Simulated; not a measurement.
## PbSeO₄ — O-17 NMR of the central transition

Cell: a COD entry whose atoms were relaxed with PBE, the cell held.

Space group P2_1/c (No. 14); a = 6.9540, b = 7.4070, c = 8.7703 Å, β = 127.41°.

```
site  Wyckoff  site symmetry       x       y       z
  Pb       4e              1  0.1834  0.1498  0.7814
  Se       4e              1  0.6848  0.1644  0.8039
  O9       4e              1  0.8113  0.0033  0.7602
 O13       4e              1  0.8685  0.3435  0.8823
 O17       4e              1  0.6564  0.1104  0.9752
 O21       4e              1  0.4007  0.2075  0.6162
```

One atom of each set is listed.

Computed with an electronic-structure code: DFT, PBE, plane waves and PAW, scalar-relativistic, 420 eV cutoff, Γ-centred 5×4×4 k-points, Fermi–Dirac smearing 0.02 eV.

O-17 has I = 5/2 and Q = -25.58 mb (Pyykkö 2018); at 11.7 T its Larmor frequency is ν₀ = 67.6 MHz. Only the quadrupole interaction is simulated: positions count from each site's isotropic chemical shift, and J coupling is left out, as are shift anisotropy and dipolar coupling, which fast spinning averages.

Q: What does the O-17 spectrum (fast magic-angle spinning) show for each site?

A: 

```json
{"site": "O9", "first shell": "1 Se at 1.66 Å; also 2 Pb at 2.65–2.71 Å", "C_Q (MHz)": "-10.8", "η": "0.14", "P_Q (MHz)": "10.9", "δ_QIS (ppm)": "-155", "breadth (kHz)": "23.3"}
{"site": "O13", "first shell": "1 Se at 1.67 Å; also 3 Pb at 2.59–3.16 Å", "C_Q (MHz)": "-10.5", "η": "0.20", "P_Q (MHz)": "10.5", "δ_QIS (ppm)": "-145", "breadth (kHz)": "22.2"}
{"site": "O17", "first shell": "1 Se at 1.68 Å; also 2 Pb at 2.57–2.65 Å", "C_Q (MHz)": "-10.3", "η": "0.14", "P_Q (MHz)": "10.3", "δ_QIS (ppm)": "-140", "breadth (kHz)": "21.1"}
{"site": "O21", "first shell": "1 Se at 1.66 Å; also 2 Pb at 2.58–2.69 Å", "C_Q (MHz)": "-10.7", "η": "0.17", "P_Q (MHz)": "10.8", "δ_QIS (ppm)": "-152", "breadth (kHz)": "23.1"}
```

δ_QIS = −(ν_Q²/30ν₀²)[I(I+1) − 3/4](1 + η²/3) × 10⁶ ppm with ν_Q = 3|C_Q|/[2I(2I−1)]; it falls as 1/B₀² in ppm, and the breadth as 1/B₀ in kHz.

The broadest static pattern spans 61 kHz. The table holds for spinning faster than that; slower spinning leaves sidebands.

At O9, O13, O17 and O21 V_zz points along its bond to Se (within 3°) in each case.

The run behind this (24 atoms in its input) took 1.7 min of wall time on 4 threads of Arm Neoverse V2. Launch command: `dft run input.yaml --threads 4 --pin off --max-ram 8192MiB --backend cpu --events-out ev --progress --plain --runs-dir out`. The host was shared, and the program was a development build.
